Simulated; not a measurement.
The system is MnTlCl3.

```
CELL_PARAMETERS angstrom
5.06927 0.00000 0.00000
0.00000 5.06927 0.00000
0.00000 0.00000 5.06927
ATOMIC_POSITIONS crystal
Tl 0.00000 0.00000 0.00000
Mn 0.50000 0.50000 0.50000
Cl 0.50000 0.00000 0.50000
Cl 0.50000 0.50000 0.00000
Cl 0.00000 0.50000 0.50000
```

The cell comes from a database or a generator and needn't be the stable form of this composition.

Base run:

- Program: an electronic-structure code
- Functional: PBE
- Potentials or basis: built-in PAW
- Cutoff: 420 eV (not typed: the program's choice for these potentials)
- k mesh: 5 × 5 × 5
- Occupations: fermi-dirac, width 0.05 eV
- Spin: collinear spin, ferromagnetic start
- Starting moments: [0.0, 5.0, 0.0, 0.0, 0.0] μB
- Fixed moment: 5 μB

Its results: pressure 0.0 GPa; site moments Tl +0.00; Mn +4.39; Cl +0.07 μB.

Question: After a change of settings the same cell gave: pressure -2.7 GPa; site moments Tl +0.00; Mn +1.84; Cl -0.01 μB. Which change was it?
A. fixed moment from 5 μB to 8 μB; moments at the start from [0.0, 5.0, 0.0, 0.0, 0.0] to [0.0, 8.0, 0.0, 0.0, 0.0]
B. fixed moment from 5 μB to 2 μB; moments at the start from [0.0, 5.0, 0.0, 0.0, 0.0] to [0.0, 2.0, 0.0, 0.0, 0.0]
C. fixed moment from 5 μB to 6 μB; moments at the start from [0.0, 5.0, 0.0, 0.0, 0.0] to [0.0, 6.0, 0.0, 0.0, 0.0]

Answer: B.

Caveats: the total moment is fixed, so each spin has its own Fermi level; a cell with one magnetic atom can't hold antiferromagnetic order, which such compounds often take; the thresholds are loose for stress.

Time and hardware: 7 timed runs behind this (PBE single point; inputs of 5 atoms) took 3.4 to 31 s of wall time each (median 4.2 s), on 2 threads of Arm Neoverse V2. Launch command: `dft run input.yaml --threads 2 --pin off --max-ram 5632MiB --backend cpu --events-out ev --progress --plain --runs-dir out`. The hosts were shared, so the times are rough. The program was a development build.
